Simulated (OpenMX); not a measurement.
Crystal: RbCl.

```
Rb Cl
1.0
     3.93597    0.00000    0.00000
     0.00000    3.93597    0.00000
     0.00000    0.00000    3.93597
Rb Cl
1 1
Direct
  0.00000 0.00000 0.00000
  0.50000 0.50000 0.50000
```

Measurements of this composition are mostly on another form, of space group No. 225.

```yaml
Program: OpenMX 3.8.5
Task: single point
Functional: PBE
Potentials_or_basis: OpenMX 2013 PBE set, Rb11.0-s3p2d2, Cl7.0-s2p2d1f1, grid cutoff 300 Ry
k_mesh: 7 × 7 × 7
Occupations: fermi-dirac, width 0.05 eV
Spin: no spin polarisation
```

On this cell: pressure 1.0 GPa; largest force zero by symmetry; band gap on the k mesh 5.08 eV, indirect (least direct gap 5.17 eV).

The same run follows on a disturbed copy (atoms moved at random, drawn with an rms of 0.05 Å):

```xyz
2
Lattice="3.9360 0.0000 0.0000 0.0000 3.9360 0.0000 0.0000 0.0000 3.9360" Properties=species:S:1:pos:R:3 pbc="T T T"
Rb    0.0272    0.0395   -0.0233
Cl    1.9982    2.0258    2.0123
```

What changes?

The energy moves by +0.8 meV/atom; pressure 1.0 GPa; largest force 0.051 eV/Å; band gap on the k mesh 5.08 eV, indirect (least direct gap 5.17 eV).

Forces in eV/Å, atoms in the order of the input:
```
Rb   0.002  0.013  0.049
Cl  -0.002 -0.015 -0.049
```

Caveats: an odd mesh through Γ misses points on the zone boundary, where band edges often lie; the basis of atomic orbitals isn't converged, which shifts pressures, moduli and gaps.

Cost: two timed runs behind this (PBE single point; inputs of 2 atoms) took 3 min of wall time each, on one thread of Arm Neoverse V1. Launch command: `openmx RbCl.dat -nt 1 > RbCl.std`. The hosts were shared, so the times are rough.
